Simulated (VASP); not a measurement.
# BN: RPA energy, by functional

BN, F-43m (no. 216), 2 atoms in the cell.

| Functional | RPA correlation energy, extrapolated (eV) | Correlation energy at the largest cutoff (eV) | Total energy with exact exchange and no correlation (eV) | Total energy in the RPA (eV) | Time (s) |
|---|---|---|---|---|---|
| PBE | -13.542 | -12.737 | -29.186 | -42.727 | 6.2 |
| PBEsol | -13.567 | -12.769 | -29.152 | -42.719 | 5.8 |

Limits: The cell's absolute correlation energy isn't converged; only differences at like settings carry meaning.

## Input of the first row

INCAR.step1:
```
SYSTEM = BN
  ISMEAR = 0
  SIGMA = 0.05
  EDIFF = 1E-8
  PREC = Accurate
  LASPH = .True.
  LREAL = .False.
  LCHARG = .False.
  ENCUT = 450
  GGA = PE
  LWAVE = .True.
  ALGO = Normal
```

INCAR.step2, as INCAR.step1 but for:
```
- LWAVE = .True.
- ALGO = Normal
+ ALGO = Eigenval
+ NELM = 1
+ LWAVE = .False.
+ PRECFOCK = Fast
+ LHFCALC = .True.
+ AEXX = 1.0
+ ALDAC = 0.0
+ AGGAC = 0.0
+ HFRCUT = -1
```

INCAR.step3:
```
SYSTEM = BN
  ISMEAR = 0
  SIGMA = 0.05
  EDIFF = 1E-8
  PREC = Accurate
  LASPH = .True.
  LREAL = .False.
  LCHARG = .False.
  ENCUT = 450
  GGA = PE
  ALGO = Exact
  NELM = 1
  NBANDS = 259
  LWAVE = .True.
  LOPTICS = .True.
```

INCAR.step4:
```
SYSTEM = BN
  ISMEAR = 0
  SIGMA = 0.05
  EDIFF = 1E-8
  PREC = Accurate
  LASPH = .True.
  LREAL = .False.
  LCHARG = .False.
  ENCUT = 450
  GGA = PE
  ALGO = ACFDT
  NOMEGA = 12
  NBANDS = 260
  LWAVE = .False.
  PRECFOCK = Fast
```

KPOINTS:
```
k-points
0
Gamma
  3 3 3
```

POSCAR:
```
BN
1.0
    0.0000000000      1.8130010000      1.8130010000
    1.8130010000      0.0000000000      1.8130010000
    1.8130010000      1.8130010000      0.0000000000
N B
1 1
Direct
    0.2500000000      0.2500000000      0.2500000000
    0.0000000000      0.0000000000      0.0000000000
```

Commands (each step's output is kept before the next begins):
```
cat potpaw_PBE.64/N_GW/POTCAR potpaw_PBE.64/B_GW/POTCAR > POTCAR
cp INCAR.step1 INCAR
mpirun -np 4 vasp_std > vasp.out
cp INCAR.step2 INCAR
mpirun -np 4 vasp_std > vasp.out
cp INCAR.step3 INCAR
mpirun -np 4 vasp_std > vasp.out
cp INCAR.step4 INCAR
mpirun -np 4 vasp_std > vasp.out
```

Changes of the last row against the first:
```
(steps 1 and 3 and 4)
- GGA = PE
+ GGA = PS
```

VASP 6.6.1 took 6.2 s on 4 cores (Intel Xeon 6975P-C (Granite Rapids)), a shared host.
